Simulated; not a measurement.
Density of states of Bi₂Pd (C2/m, a = 12.919 Å, b = 4.342 Å, c = 5.760 Å, α = 90.00°, β = 103.18°, γ = 90.00°), in states per eV and primitive cell, averaged over bins of 0.5 eV. All numbers below come from DFT PBE, scalar-relativistic, plane waves, PAW.

Cutoff 420 eV; k points 10×10×6 on the computed 6-atom cell (Γ-centred); Gaussian smearing, width 0.10 eV; no spin polarisation.

The cell is relaxed at this level. The states (both spins) are summed by tetrahedra on a 15×15×9 mesh at the self-consistent density. Energies are bin centres; the table starts no lower than −8 eV and ends at 6 eV, or lower where the solved bands end.

It is a metal at this level.

```tsv
E − E_F (eV)	total	Bi 6p	Pd 4d	Bi 6s	Pd 4s
-5.30	1.18	0.86	0.25	0.02	0.02
-4.80	4.69	2.78	1.73	0.08	0.03
-4.30	5.65	2.63	2.82	0.11	0.02
-3.80	9.68	2.62	6.73	0.21	0.01
-3.30	8.50	2.03	6.22	0.16	0.01
-2.80	8.99	1.76	7.04	0.12	0.00
-2.30	9.39	2.30	6.77	0.19	0.01
-1.80	4.99	2.35	2.34	0.17	0.00
-1.30	4.19	2.48	1.40	0.19	0.00
-0.80	3.61	2.38	0.93	0.16	0.00
-0.30	2.95	2.14	0.54	0.13	0.00
0.20	2.50	1.86	0.40	0.11	0.00
0.70	3.00	2.29	0.43	0.10	0.00
1.20	3.03	2.40	0.32	0.08	0.00
1.70	3.68	2.96	0.32	0.06	0.00
2.20	3.39	2.74	0.29	0.04	0.00
2.70	3.63	3.02	0.27	0.02	0.00
3.20	3.99	3.39	0.26	0.01	0.00
3.70	1.55	0.94	0.07	0.00	0.00
4.20	1.90	0.24	0.02	0.00	0.00
4.70	3.33	0.44	0.03	0.00	0.00
5.20	2.59	0.28	0.02	0.00	0.00
5.70	2.12	0.14	0.01	0.00	0.00
```

The columns after the total are the Löwdin projections on the occupied valence shells of the potentials. The rest of the total lies in shells that are empty in the free atom, which aren't projected, and between the atoms.

Spin-orbit coupling is left out, which matters for the bands of heavy elements.

Cost: 1 run of about 6.4 core-minutes, on Arm Neoverse V2 (shared hosts).